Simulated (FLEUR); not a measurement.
# Pb (Fm-3m) in FLEUR: a series of runs, part 2 of 2

FLEUR MaX-R8.1 (patched build s14).

## Step 3: Equation of state, revPBE, 28.50 Å³/atom (volume scaled by 0.94)

Input file inp.xml:

```xml
<?xml version="1.0" encoding="UTF-8" standalone="no"?>
<fleurInput fleurInputVersion="0.39">
   <comment>
      Pb                                                                                                  
   </comment>
   <calculationSetup>
      <cutoffs Kmax="3.8" Gmax="11.8" GmaxXC="11.8" numbands="0"/>
      <scfLoop itmax="60" minDistance="0.00001" maxIterBroyd="15" imix="Anderson" alpha="0.05" precondParam="0.0" spinf="2.0"/>
      <coreElectrons ctail="T" frcor="F" kcrel="0" coretail_lmax="0"/>
      <xcFunctional name="rpbe" relativisticCorrections="F"/>
      <magnetism jspins="1"/>
      <soc l_soc="F" theta="0.0" phi="0.0" spav="F"/>
      <expertModes spex="0" secvar="F"/>
      <geometryOptimization l_f="F" forcealpha="1.0" forcemix="BFGS" epsdisp="0.00001" epsforce="0.00001"/>
      <ldaU l_linMix="F" mixParam="0.05" spinf="1.0"/>
   </calculationSetup>
   <cell>
      <bzIntegration valenceElectrons="20.0" mode="hist" fermiSmearingEnergy="0.00183747">
         <kPointListSelection listName="default-1"/>
         <!-- k-points included here -->
         <xi:include xmlns:xi="http://www.w3.org/2001/XInclude" href="kpts.xml"> </xi:include>
      </bzIntegration>
      <!-- symmetry operations included here -->
      <xi:include xmlns:xi="http://www.w3.org/2001/XInclude" href="sym.xml"> </xi:include>
      <bulkLattice scale="0.9795861087">
         <bravaisMatrix>
            <row-1>    0.0000000000000000     4.6771099529074922     4.6771099529074922</row-1>
            <row-2>    4.6771099529074922     0.0000000000000000     4.6771099529074922</row-2>
            <row-3>    4.6771099529074922     4.6771099529074922     0.0000000000000000</row-3>
         </bravaisMatrix>
      </bulkLattice>
   </cell>
   <atomSpecies>
      <species name="Lead (Pb)" element="Pb" atomicNumber="82">
         <mtSphere radius="2.66" gridPoints="879" logIncrement="0.015"/>
         <atomicCutoffs lmax="11" lnonsphr="8"/>
         <electronConfig flipSpins="F">
            <coreConfig>(1s1/2) (2s1/2) (2p1/2) (2p3/2) (3s1/2) (3p1/2) (3p3/2) (4s1/2) (3d3/2) (3d5/2) (4p1/2) (4p3/2) (4d3/2) (4d5/2) (4f5/2) (4f7/2) (5s1/2)</coreConfig>
            <valenceConfig>(5p1/2) (5p3/2) (6s1/2) (5d3/2) (5d5/2) (6p1/2) (6p3/2)</valenceConfig>
            <stateOccupation state="(6p1/2)" spinUp="0.333333" spinDown="0.333333"/>
            <stateOccupation state="(6p3/2)" spinUp="0.666667" spinDown="0.666667"/>
         </electronConfig>
         <energyParameters s="6" p="6" d="5" f="5"/>
         <lo type="SCLO" l="1" n="5" eDeriv="0"/>
         <lo type="SCLO" l="1" n="5" eDeriv="1"/>
         <lo type="SCLO" l="0" n="6" eDeriv="2"/>
         <lo type="SCLO" l="2" n="5" eDeriv="2"/>
         <lo type="SCLO" l="3" n="5" eDeriv="2"/>
      </species>
   </atomSpecies>
   <atomGroups>
      <atomGroup species="Lead (Pb)">
         <relPos label="                   1">.0000000000 .0000000000 .0000000000</relPos>
         <force calculate="T" relaxXYZ="TTT"/>
      </atomGroup>
   </atomGroups>
   <output dos="F" band="F" slice="F">
      <checks vchk="F" cdinf="F"/>
      <bandDOS minEnergy="-.5*Htr" maxEnergy="0.5*Htr" sigma="0.015" storeEVData="T"/>
      <vacuumDOS vacdos="F" integ="F" star="F" nstars="0" locx1="0.0" locy1="0.0" locx2="0.0" locy2="0.0" nstm="0" tworkf="0.0"/>
      <unfoldingBand unfoldBand="F" supercellX="1" supercellY="1" supercellZ="1"/>
      <plotting iplot="0" polar="F">
         <plot TwoD="T" vec1="  1.0  0.0  0.0" vec2="  0.0  1.0  0.0" vec3="  0.0  0.0  1.0" zero="  0.0  0.0  0.0" file="plot"/>
      </plotting>
      <chargeDensitySlicing numkpt="0" minEigenval="0.0" maxEigenval="0.0" nnne="0" pallst="F"/>
      <specialOutput eonly="F"/>
      <magneticCircularDichroism mcd="F" energyLo="-10.0" energyUp="0.0"/>
   </output>
  <!-- We include the file relax.xml here to enable relaxations (see documentation) -->
  <xi:include xmlns:xi="http://www.w3.org/2001/XInclude" href="relax.xml"> <xi:fallback/> </xi:include>
</fleurInput>
```

Potentials or basis: all-electron, FLAPW.

The run is started by

```bash
$ inpgen -f crystal.txt -profile fastHighL
$ # inp.xml edited to the form shown
$ fleur
```

The program printed:

```text
Welcome to FLEUR        (www.flapw.de)
      MaX-Release 8.1          (www.max-centre.eu)

 ========== k-point set info ==========
 Selected k-point list: default-1
 k-point list type: mesh
 9 x 9 x 9
 Number of k points: 35

 ------------Calculation Setup---------------------------
 Number of OMP-threads    :            1
 Number of basis functions:          225
 Approximate size of matrices (H+S) per k-point:         0.001 GB
 --------------------------------------------------------
 Iteration:     1   Distance:      11.10370470 me/bohr^3
 Iteration:     2   Distance:      10.45429462 me/bohr^3
 Iteration:     3   Distance:       3.21131058 me/bohr^3
 Iteration:     4   Distance:       0.22762785 me/bohr^3
 Iteration:     5   Distance:       0.22827908 me/bohr^3
 Iteration:     6   Distance:       0.04581493 me/bohr^3
 Iteration:     7   Distance:       0.00301322 me/bohr^3
 Iteration:     8   Distance:       0.00320296 me/bohr^3
 Iteration:     9   Distance:       0.00033078 me/bohr^3
 Iteration:    10   Distance:       0.00007853 me/bohr^3
 Iteration:    11   Distance:       0.00001193 me/bohr^3
 Iteration:    12   Distance:       0.00000048 me/bohr^3

 ********************************************************************
 Run finished successfully
 Stop message:
   all done
 ********************************************************************
```

out.xml (last iteration):

```text
<iteration numberForCurrentRun="   12" overallNumber="   12">
         <energyParameters units="Htr">
            <atomicEP atomType="1" spin="1" branch="6s" branchLowest="-4.82" branchHighest="0.62" value="-0.0091100886"/>
            <atomicEP atomType="1" spin="1" branch="6p" branchLowest="-2.67" branchHighest="1.46" value="0.2693975223"/>
            <atomicEP atomType="1" spin="1" branch="5d" branchLowest="-14.27" branchHighest="-0.24" value="-0.2730991653"/>
            <atomicEP atomType="1" spin="1" branch="5f" branchLowest="-4.41" branchHighest="1.92" value="0.6071790370"/>
            <loAtomicEP atomType="1" spin="1" branch="5p" branchLowest="-23.20" branchHighest="-2.67" value="-2.6770382563"/>
            <loAtomicEP atomType="1" spin="1" branch="5p" branchLowest="-23.20" branchHighest="-2.67" value="-2.6770382563"/>
            <loAtomicEP atomType="1" spin="1" branch="6s" branchLowest="-4.82" branchHighest="0.62" value="-0.0091100886"/>
            <loAtomicEP atomType="1" spin="1" branch="5d" branchLowest="-14.27" branchHighest="-0.24" value="-0.3108737231"/>
            <loAtomicEP atomType="1" spin="1" branch="5f" branchLowest="-4.41" branchHighest="1.92" value="0.6071578065"/>
[... 64 lines left out ...]
            </sumOfEigenvalues>
            <densityCoulombPotentialIntegral value="-36794.9260044311"/>
            <densityEffectivePotentialIntegral value="-37305.8678802120"/>
            <chargeDenXCDenIntegral value="-390.7387655497"/>
            <FockExchangeEnergyValence value="0.0000000000"/>
            <FockExchangeEnergyCore value="0.0000000000"/>
            <atomTypeDependentContributions atomType="1">
               <electronNucleiInteractionDifferentMTs value="26467.0478069537"/>
               <MadelungTerm value="-40.7308387689"/>
            </atomTypeDependentContributions>
            <tkbTimesEntropy value="0.0001236211"/>
            <freeEnergy value="-20928.6757175632"/>
            <extrapolationTo0K value="-20928.6756557526"/>
         </totalEnergy>
         <densityConvergence units="me/bohr^3">
            <chargeDensity spin="1" distance="0.0000004840"/>
         </densityConvergence>
      </iteration>
```

Wall time 9.6 s (1 thread of Intel Xeon Platinum 8488C (Sapphire Rapids), shared host); peak memory 0.09 GiB.

What came out:

```yaml
Free_energy: -569498.2786 eV
Band_gap_on_the_k_mesh: none (metal or under the smearing width)
Valence_electrons_inside_the_program's_atomic_spheres: Pb 18.06 (radii Pb 2.66 bohr)
```

## Step 4: Equation of state, revPBE, 29.11 Å³/atom (volume scaled by 0.96)

Changes to inp.xml since step 3:

```diff
@@ -24,3 +24,3 @@
       <xi:include xmlns:xi="http://www.w3.org/2001/XInclude" href="sym.xml"> </xi:include>
-      <bulkLattice scale="0.9795861087">
+      <bulkLattice scale="0.9864848297">
          <bravaisMatrix>
```

The run is started by

```bash
$ inpgen -f crystal.txt -profile fastHighL
$ # inp.xml edited to the form shown
$ fleur
```

Wall time 8.7 s (1 thread of Intel Xeon Platinum 8488C (Sapphire Rapids), shared host); peak memory 0.09 GiB.

Results (log left out):

- Free energy: -569498.3034 eV
- Band gap on the k mesh: none (metal or under the smearing width)
- Valence electrons inside the program's atomic spheres: Pb 18.04 (radii Pb 2.66 bohr)

## Step 5: Equation of state, revPBE, 30.32 Å³/atom

Changes to inp.xml since step 4:

```diff
@@ -24,3 +24,3 @@
       <xi:include xmlns:xi="http://www.w3.org/2001/XInclude" href="sym.xml"> </xi:include>
-      <bulkLattice scale="0.9864848297">
+      <bulkLattice scale="1.0000000000">
          <bravaisMatrix>
```

The run is started by

```bash
$ inpgen -f crystal.txt -profile fastHighL
$ # inp.xml edited to the form shown
$ fleur
```

Wall time 8.8 s (1 thread of Intel Xeon Platinum 8488C (Sapphire Rapids), shared host); peak memory 0.09 GiB.

The run converged. Its results:

```yaml
Free_energy: -569498.3383 eV
Band_gap_on_the_k_mesh: none (metal or under the smearing width)
Valence_electrons_inside_the_program's_atomic_spheres: Pb 18.02 (radii Pb 2.66 bohr)
```

## Step 6: Equation of state, revPBE, 31.54 Å³/atom (volume scaled by 1.04)

Changes to inp.xml since step 5:

```diff
@@ -24,3 +24,3 @@
       <xi:include xmlns:xi="http://www.w3.org/2001/XInclude" href="sym.xml"> </xi:include>
-      <bulkLattice scale="1.0000000000">
+      <bulkLattice scale="1.0131594038">
          <bravaisMatrix>
```

Potentials or basis: all-electron, FLAPW.

The run is started by

```bash
$ inpgen -f crystal.txt -profile fastHighL
$ # inp.xml edited to the form shown
$ fleur
```

Run time: 9.2 s. Hardware: 1 thread of Intel Xeon Platinum 8488C (Sapphire Rapids), shared host; peak memory 0.09 GiB.

It converged, with:

```
Free energy                                           : -569498.3572 eV
Band gap on the k mesh                                : none (metal or under the smearing width)
Valence electrons inside the program's atomic spheres : Pb 18.00 (radii Pb 2.66 bohr)
```

## Step 7: Equation of state, revPBE, 32.14 Å³/atom (volume scaled by 1.06)

Changes to inp.xml since step 6:

```diff
@@ -24,3 +24,3 @@
       <xi:include xmlns:xi="http://www.w3.org/2001/XInclude" href="sym.xml"> </xi:include>
-      <bulkLattice scale="1.0131594038">
+      <bulkLattice scale="1.0196128224">
          <bravaisMatrix>
```

The run is started by

```bash
$ inpgen -f crystal.txt -profile fastHighL
$ # inp.xml edited to the form shown
$ fleur
```

Wall time 9.3 s (1 thread of Intel Xeon Platinum 8488C (Sapphire Rapids), shared host); peak memory 0.09 GiB.

The run converged. Its results:

```yaml
Free_energy: -569498.3614 eV
Band_gap_on_the_k_mesh: none (metal or under the smearing width)
Valence_electrons_inside_the_program's_atomic_spheres: Pb 17.99 (radii Pb 2.66 bohr)
```

## Step 8: Equation of state, revPBE

Potentials or basis: all-electron, FLAPW.

This step only gathers the single runs of the series.

What came out:

- Equilibrium volume: 32.76 Å³/atom (rough: see the caveat)
- Bulk modulus: 37 GPa (rough)

Energy against volume, from the lowest point:
```csv
volume (Å³/atom),energy (meV/atom)
28.503,82.83
29.110,57.96
30.323,23.13
31.535,4.21
32.142,0.00
```

Caveat: the minimum lies near or beyond the end of the volumes run. Spin-orbit coupling is left out, which matters for the levels of Pb.
